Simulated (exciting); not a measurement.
The system is SnS.

```
Sn S
1.0
     0.00000    3.26514    3.26514
     3.26514    0.00000    3.26514
     3.26514    3.26514    0.00000
Sn S
1 1
Direct
  0.00000 0.00000 0.00000
  0.25000 0.25000 0.25000
```

Measurements of this composition are mostly on another form, of space group No. 62.

Base run:

- Program: exciting sodium
- Functional: RPBE
- Potentials or basis: all-electron LAPW+lo, shipped species files, valence relativity iora*
- rgkmax: 7.5
- k mesh: 7 × 7 × 7
- Occupations: gaussian, width 0.05 eV
- Spin: no spin polarisation

Its results: band gap on the k mesh 0.52 eV, indirect (least direct gap 0.91 eV).

The run is repeated on the same cell with these changes: functional from RPBE to PBEsol. What comes out?

Band gap on the k mesh 0.32 eV, indirect (least direct gap 0.74 eV).

Caveats: spin-orbit coupling is left out, which moves the levels of the heavy elements; an odd mesh through Γ misses points on the zone boundary, where band edges often lie.

Wall-clock times with 2 atoms in the input: PBEsol single point, 2.7 min; RPBE single point, 3.3 min. They ran on one thread of Arm Neoverse V2. Launch command: `OMP_NUM_THREADS=1 exciting_smp`. This isn't a like-for-like benchmark. The hosts were shared with other jobs.
